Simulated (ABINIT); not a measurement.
A run of ABINIT 10.8.3 (patched build) is set up as follows.

run.abi

```
# Datasets: ground state, then fixed potential
ndtset 2

# Pseudopotentials
pp_dirpath "./"
pseudos "Nb.GGA_PBE-JTH.xml, B.GGA_PBE-JTH.xml"

# Structure
acell 3*1.0 Angstrom
rprim
     3.0860000000     0.0000000000     0.0000000000
    -1.5430000000     2.6725543961     0.0000000000
     0.0000000000     0.0000000000     3.3060000000
ntypat 2
znucl 41 5
natom 3
typat 1 2 2
xred
     0.0000000000     0.0000000000     0.0000000000
     0.6666666667     0.3333333333     0.5000000000
     0.3333333333     0.6666666667     0.5000000000

# Plane-wave basis
ecut 408.170794 eV
pawecutdg 30.0

# Exchange and correlation
ixc -150130

# Bands and occupations
occopt 3
tsmear 0.05 eV

# SCF cycle
nstep 100

# Output
iomode 3
prtwf 0
prteig 0
prtebands 0
enunit 1
prtden1 1

# Dataset 1
kptopt1 1
ngkpt1 10 10 8
nshiftk1 1
shiftk1 0.0 0.0 0.0
nband1 14
tolvrs1 1.0e-9

# Dataset 2: bands along G-M-K-G-A-L-H-A
iscf2 -2
getden2 1
nband2 18
nbdbuf2 2
tolwfr2 1.0e-12
kptopt2 -7
ndivsm2 6
prteig2 1
kptbounds2
     0.0000000000     0.0000000000     0.0000000000
     0.5000000000     0.0000000000     0.0000000000
     0.3333333333     0.3333333333     0.0000000000
     0.0000000000     0.0000000000     0.0000000000
     0.0000000000     0.0000000000     0.5000000000
     0.5000000000     0.0000000000     0.5000000000
     0.3333333333     0.3333333333     0.5000000000
     0.0000000000     0.0000000000     0.5000000000
```

Potentials or basis: JTH PAW PBE v2.0.

Command:

```console
$ abinit run.abi > log 2>&1
```

Problem. Estimate the band gap on the k mesh.

Solution. None (metal or under the smearing width).

Levels at the corners of the path, in eV from the Fermi level:
```csv
point,band 6,band 7,band 8,band 9,band 10,band 11,band 12,band 13
Γ,-4.39,-4.31,-4.31,-3.16,1.33,1.33,3.26,3.26
M,-9.79,-5.27,-4.54,-4.23,0.37,1.77,2.71,3.32
K,-9.13,-8.60,-3.82,-3.82,0.06,0.06,1.15,7.50
Γ,-4.39,-4.31,-4.31,-3.16,1.33,1.33,3.26,3.26
A,-8.69,-1.91,-1.91,-1.76,-1.76,-1.16,-1.16,0.67
L,-8.18,-6.28,-5.89,-3.41,2.22,3.09,3.60,5.22
H,-10.20,-6.21,-4.35,-4.35,2.31,4.80,4.80,5.23
A,-8.69,-1.91,-1.91,-1.76,-1.76,-1.16,-1.16,0.67
```

Caveat: the atomic spheres overlap.

The SOGGA band structure behind this (3 atoms in its input) took 32 s of wall time on one thread of Arm Neoverse V2. The host was shared with other jobs.
